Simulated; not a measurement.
## SnP

```
Sn P
1.0
     0.00000    2.77934    2.77934
     2.77934    0.00000    2.77934
     2.77934    2.77934    0.00000
Sn P
1 1
Direct
  0.50000 0.50000 0.50000
  0.00000 0.00000 0.00000
```

Atom numbers follow the list: Sn1, P2.

The conventional cell has a = 5.559 Å, b = 5.559 Å, c = 5.559 Å, α = 90.00°, β = 90.00°, γ = 90.00°. Sn (atom 1) has 6 P at 2.78 Å as nearest neighbours. P (atom 2) has 6 Sn at 2.78 Å as nearest neighbours.

Structure from Materials Project entry mp-475 (possibly hypothetical), not relaxed further.

Spin–orbit coupling is left out, though it moves levels of the heavy atoms by tenths of an eV or more.

Levels of theory: DFT, PBEsol, all-electron LAPW, scalar-relativistic; DFT, PBEsol, PAW with the program's default frozen-core files, scalar-relativistic.

For LAPW: a Γ-centred 10×10×10 k mesh, Fermi–Dirac smearing of 0.05 eV, basis error target 0.5 meV/atom, no spin polarisation. PAW takes a cutoff of 420 eV at this cell (files made with PBE, cores remade for this functional). The runs share mesh, smearing and spin set-up. Values come from LAPW unless marked.

```
Pressure at this cell            : -1.80 GPa
Bader charges (from the PAW run) : Sn1 +0.83, P2 -0.83 e
Volume per atom                  : 21.47 Å³
```

Q: Give the computed value. Band gap.

A: none: with an odd electron count and no spin polarisation the bands can't all be full, a metal in this set-up (spin order or a larger cell could open a gap).

Q: Löwdin charges (with 0.07 e of the cell spilling out of the atomic basis, so their sizes and signs hang on that basis): what does the calculation give?

A: Sn1 0.34, P2 -0.27 e.

Q: Give the computed value. Density of states at the Fermi level (0.2 eV bin).

A: 0.92 states/eV per cell.

Timing: of two timed runs behind this (inputs of 2 atoms), the shorter took 13 s of wall time and the longer 15 s, on one thread of AMD EPYC 7R43 (Zen 3). Launch command: `dft run input.yaml --threads 1 --pin off --max-ram 2048MiB --backend cpu --events-out ev --progress --plain --runs-dir out`. The hosts were shared, and the program was a development build.
